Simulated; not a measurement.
Input of a run:

input.yaml

```yaml
crystal:
  lattice:
    - [2.0360825463, 1.1755328062, 12.0049082522]
    - [-2.0360825463, 1.1755328062, 12.0049082522]
    - [0.0, -2.3510656124, 12.0049082522]
  atoms:
    - { symbol: Te, position: [0.88636525, 0.88636525, 0.88636525] }
    - { symbol: Te, position: [0.11363475, 0.11363475, 0.11363475] }
    - { symbol: Ge, position: [0.67776313, 0.67776313, 0.67776313] }
    - { symbol: Ge, position: [0.32223687, 0.32223687, 0.32223687] }
    - { symbol: Ga, position: [0.74540703, 0.74540703, 0.74540703] }
    - { symbol: Ga, position: [0.25459297, 0.25459297, 0.25459297] }
hamiltonian:
  xc: rpbe
  pseudopotentials: { kind: paw }
kpoints:
  mp_grid: { grid: [8, 8, 8] }
scf:
  occupations: { method: fermi_dirac, width: 0.05 }
output:
  forces: true
  stress: true
  eigenvalues: true
relax:
  f_tol: 0.01
  max_steps: 40
  cell: { stress_tol: 0.05 }
```

Potentials or basis: built-in PAW.

Command:

```sh
$ dft run input.yaml --threads 2 --pin off --max-ram 5632MiB --backend cpu --events-out ev --progress --plain --runs-dir out
```

(1) Estimate the relaxed cell.

(2) Estimate the space group after relaxing (to 0.05 Å).

## Answers

(1) a = 14.225 Å, b = 14.225 Å, c = 14.225 Å, α = 16.85°, β = 16.85°, γ = 16.85°.

(2) R-3m (No. 166).

Caveat: spin-orbit coupling is left out, which moves the levels of the heavy elements.

Timing: the RPBE cell relaxation behind this (6 atoms in its input) needed 4.4 min of wall time on 2 threads of Arm Neoverse V1, with a peak memory of 0.86 GiB. The host was shared with other jobs. The program was a development build.
